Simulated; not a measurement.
GdAg (Pm-3m): majority and minority states

```xyz
2
Lattice="3.6530 0.0000 0.0000 0.0000 3.6530 0.0000 0.0000 0.0000 3.6530" Properties=species:S:1:pos:R:3 pbc="T T T"
Gd    1.8265    1.8265    1.8265
Ag    0.0000    0.0000    0.0000
```

The geometry is a structure as deposited in COD, held fixed and not relaxed.

Settings: PBE, 9×9×9 k mesh, Fermi–Dirac smearing of 0.1 eV. LAPW is all-electron LAPW. Site moments are integrated in spheres about the atoms. Start moments (μB): Gd1 7. DFT+U (Dudarev's form): U = 3.0 eV on Gd f.

**Question.** Give the density of states by spin, smoothed by a Gaussian of 0.15 eV.

**Answer.** 
| E − E_F (eV) | majority (states/eV/cell) | minority (states/eV/cell) |
| --- | --- | --- |
| -7.00 | 12.74 | 0.00 |
| -6.70 | 9.82 | 0.00 |
| -6.40 | 0.21 | 0.00 |
| -6.10 | 0.04 | 0.00 |
| -5.80 | 0.10 | 0.03 |
| -5.50 | 0.71 | 0.38 |
| -5.20 | 4.29 | 3.82 |
| -4.90 | 6.63 | 7.32 |
| -4.60 | 4.16 | 4.23 |
| -4.30 | 1.30 | 1.27 |
| -4.00 | 0.30 | 0.27 |
| -3.70 | 0.27 | 0.21 |
| -3.40 | 0.34 | 0.25 |
| -3.10 | 0.43 | 0.32 |
| -2.80 | 0.60 | 0.45 |
| -2.50 | 0.60 | 0.65 |
| -2.20 | 0.22 | 0.57 |
| -1.90 | 0.19 | 0.20 |
| -1.60 | 0.26 | 0.14 |
| -1.30 | 0.44 | 0.19 |
| -1.00 | 0.74 | 0.31 |
| -0.70 | 0.88 | 0.55 |
| -0.40 | 0.76 | 0.82 |
| -0.10 | 1.02 | 0.82 |
| 0.20 | 1.51 | 0.63 |
| 0.50 | 0.80 | 0.61 |
| 0.80 | 0.35 | 1.38 |
| 1.10 | 1.15 | 3.93 |
| 1.40 | 0.95 | 15.83 |
| 1.70 | 0.67 | 4.89 |
| 2.00 | 0.95 | 0.93 |
| 2.30 | 0.88 | 1.12 |
| 2.60 | 0.81 | 0.87 |
| 2.90 | 1.00 | 0.97 |
| 3.20 | 1.36 | 0.88 |
| 3.50 | 1.02 | 0.69 |
| 3.80 | 0.58 | 0.82 |
| 4.10 | 0.22 | 1.28 |
| 4.40 | 0.13 | 1.13 |
Site moments (μB): Gd1 7.25, Ag2 0.03. Cell moment 7.42 μB.

Löwdin populations of d and f shells (filled inner shells left out):

```
 shell    up  down
Gd1 5d  1.39  0.97
Gd1 4f  7.00  0.03
Ag2 4d  4.86  4.86
```

Spin–orbit coupling is left out although heavy atoms are present. With open f shells a run can end in a state that isn't the lowest. These are results for the start and cell typed. The real compound can order otherwise, in a larger cell, or not at all, since semilocal functionals at zero temperature often overstate magnetism.

The run behind this (2 atoms in its input) took 41 s (wall time) on one thread of Arm Neoverse V1, with a peak memory of 0.52 GiB. Launch command: `dft run input.yaml --threads 1 --pin off --max-ram 3072MiB --backend cpu --events-out ev --progress --plain --runs-dir out`. The host was shared, so the time is rough. The program was a development build.
